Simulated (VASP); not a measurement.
Crystal: HfS2.

```
Hf S
1.0
     3.63966    0.00000    0.00000
    -1.81983    3.15204    0.00000
     0.00000    0.00000    6.05556
Hf S
1 2
Direct
  0.00000 0.00000 0.00000
  0.33333 0.66667 0.23605
  0.66667 0.33333 0.76395
```

The cell is a database's computed one.

* Program: VASP 6.6.1
* Task: relaxation of cell and atoms
* Functional: PBE
* Potentials or basis: VASP PAW PBE potentials, release 54 (Hf_pv, S)
* Cutoff: 600 eV
* k mesh: 8 × 8 × 5
* Occupations: fermi-dirac, width 0.05 eV
* Spin: no spin polarisation

At the start: pressure 1.3 GPa; volume 23.16 Å³/atom.

Question: Where does the relaxation end?

Answer: Over 24 steps the energy falls by 6.6 meV/atom and the volume is 25.62 Å³/atom (+10.6 %); space group P-3m1 (No. 164, to 0.05 Å).

Step by step:
```tsv
step	energy change (eV)	largest force (eV/Å)	pressure (GPa)	volume (Å³)
1	0.0000	0.1488	1.32	69.47
2	0.0012	0.2914	-1.53	71.41
3	-0.0046	0.0623	-0.07	70.38
4	-0.0061	0.0779	0.01	70.46
5	-0.0075	0.1243	0.22	70.68
6	-0.0076	0.1143	0.18	70.64
7	-0.0089	0.1033	0.17	70.92
8	-0.0123	0.0668	0.18	71.74
9	-0.0166	0.0096	0.26	73.40
10	-0.0163	0.1856	0.59	76.76
11	-0.0176	0.1220	0.49	75.40
12	-0.0186	0.0672	0.14	76.00
13	-0.0189	0.0181	-0.18	76.55
14	-0.0192	0.0108	-0.15	76.61
15	-0.0197	0.0129	-0.06	76.77
16	-0.0197	0.0166	-0.05	76.80
17	-0.0197	0.0177	-0.03	76.80
18	-0.0197	0.0194	-0.03	76.81
19	-0.0198	0.0077	0.03	76.79
20	-0.0198	0.0051	0.03	76.79
21	-0.0198	0.0046	0.03	76.81
22	-0.0198	0.0017	0.00	76.89
23	-0.0198	0.0021	-0.03	76.88
24	-0.0198	0.0035	0.00	76.85
```

Final structure:
```
CELL_PARAMETERS angstrom
3.64454 0.00000 0.00000
-1.82227 3.15626 0.00000
0.00000 0.00000 6.68055
ATOMIC_POSITIONS crystal
Hf 0.00000 0.00000 0.00000
S 0.33333 0.66667 0.21615
S 0.66667 0.33333 0.78385
```

Caveat: this functional lacks dispersion, which binds the layers, so the pressure and a relaxed spacing across them are unreliable.

Run time: the PBE cell relaxation behind this (3 atoms in its input) needed 4.8 min (wall time) on one MPI rank of Intel Xeon Platinum 8488C (Sapphire Rapids). Launch command: `mpirun -np 1 vasp_std > vasp.out`. The host was shared with other jobs.
